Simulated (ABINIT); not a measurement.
Write the native input for ABINIT 10.8.3 (patched build) that does the following.

* Task: band structure
* Functional: LDA
* Potentials or basis: JTH PAW LDA v2.0
* Cutoff: 544 eV
* k mesh: 10 × 10 × 10
* Occupations: fermi-dirac, width 0.05 eV
* Spin: no spin polarisation
* Fine-grid cutoff: 1088.46 eV

Crystal: NbC (Niobocarbide).

```
CELL_PARAMETERS angstrom
0.00000 2.23455 2.23455
2.23455 0.00000 2.23455
2.23455 2.23455 0.00000
ATOMIC_POSITIONS crystal
Nb 0.00000 0.00000 0.00000
C 0.50000 0.50000 0.50000
```

These files were run (other wordings do the same):

run.abi

```
# Datasets: ground state, then fixed potential
ndtset 2

# Pseudopotentials
pp_dirpath "./"
pseudos "Nb.LDA_PW-JTH.xml, C.LDA_PW-JTH.xml"

# Structure
acell 5.9717819488 5.9717819488 5.9717819488
rprim
     0.0000000000     0.7071067812     0.7071067812
     0.7071067812     0.0000000000     0.7071067812
     0.7071067812     0.7071067812     0.0000000000
ntypat 2
znucl 41 6
natom 2
typat 1 2
xcart
     0.0000000000     0.0000000000     0.0000000000
     4.2226875118     4.2226875118     4.2226875118

# Plane-wave basis
ecut 20.0
pawecutdg 40.0

# Exchange and correlation
ixc 7

# Bands and occupations
occopt 3
tsmear 0.00183747

# SCF cycle
nstep 100

# Output
iomode 3
prtwf 0
prteig 0
prtebands 0
enunit 1
prtden1 1

# Dataset 1
kptopt1 1
ngkpt1 10 10 10
nshiftk1 1
shiftk1 0.0 0.0 0.0
nband1 13
tolvrs1 1.0e-9

# Dataset 2: bands along G-X-W-K-G-L-U-W-L-K
iscf2 -2
getden2 1
nband2 19
nbdbuf2 4
tolwfr2 1.0e-11
kptopt2 -9
ndivsm2 5
prteig2 1
prtvol2 -3
kptbounds2
     0.0000000000     0.0000000000     0.0000000000
     0.5000000000     0.0000000000     0.5000000000
     0.5000000000     0.2500000000     0.7500000000
     0.3750000000     0.3750000000     0.7500000000
     0.0000000000     0.0000000000     0.0000000000
     0.5000000000     0.5000000000     0.5000000000
     0.6250000000     0.2500000000     0.6250000000
     0.5000000000     0.2500000000     0.7500000000
     0.5000000000     0.5000000000     0.5000000000
     0.3750000000     0.3750000000     0.7500000000
```

Potentials or basis: JTH PAW LDA v2.0.

Command:

```bash
$ abinit run.abi > log 2>&1
```

It gave:

```yaml
Pressure: -9.7 GPa
Band_gap_on_the_k_mesh: none (metal or under the smearing width)
Valence_electrons_inside_the_program's_atomic_spheres: Nb 10.17; C 2.43
```

Wall time 32 s on 1 thread of Arm Neoverse V1 (shared host), peak memory 0.15 GiB.
